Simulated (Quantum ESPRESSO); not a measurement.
**YbSe under changes of volume**

One of the cells (25.244 Å³/atom); the others are scaled copies at fixed shape and fractional positions:

```xyz
2
Lattice="0.0000 2.9335 2.9335 2.9335 0.0000 2.9335 2.9335 2.9335 0.0000" Properties=species:S:1:pos:R:3 pbc="T T T"
Yb    0.0000    0.0000    0.0000
Se    2.9335    2.9335    2.9335
```

* Program: Quantum ESPRESSO 7.5
* Functional: PBE
* Potentials or basis: SSSP 1.3 efficiency PBE
* Cutoff: 748 eV
* Density cutoff: 5987 eV
* k mesh: 8 × 8 × 8
* Occupations: fermi-dirac, width 0.05 eV
* Spin: collinear spin, ferromagnetic start
* Starting moments: [1.0, 0.0] μB

```tsv
volume (Å³/atom)	energy over the lowest point (meV/atom)	pressure (GPa)
23.729	?	?
24.234	1.85	1.1
24.739	0.00	0.0
25.244	1.61	-1.2
25.749	6.28	-2.0
26.254	13.72	-2.8
26.759	23.62	-3.5
```

Q: What does the run at 23.729 Å³/atom give?

A: Energy over the lowest point 7.53 meV/atom; pressure 2.4 GPa.

Worked out: A Birch-Murnaghan fit of order 3 (a polynomial in V^(-2/3)) to the other rows has its minimum at 24.75 Å³/atom with B0 = V·E''(V) = 53 GPa and B' = 4.5. It gives 7.55 meV/atom at 23.729 Å³/atom, against the run's 7.53, and -dE/dV = 2.5 GPa, against 2.4.

Energies are extrapolated to zero smearing.

Caveats: without U or exact exchange the f levels are misplaced, which can close gaps and shift moments and volumes.

Timing: 7 timed runs behind this (PBE single point; inputs of 2 atoms) took 1.8 to 2.3 min of wall time each (median 1.9 min), on 2 MPI ranks of Arm Neoverse V1. Launch command: `OMP_NUM_THREADS=1 mpirun -n 2 pw.x -nk 2 -in pw.in > pw.out`. The hosts were shared, so the times are rough.
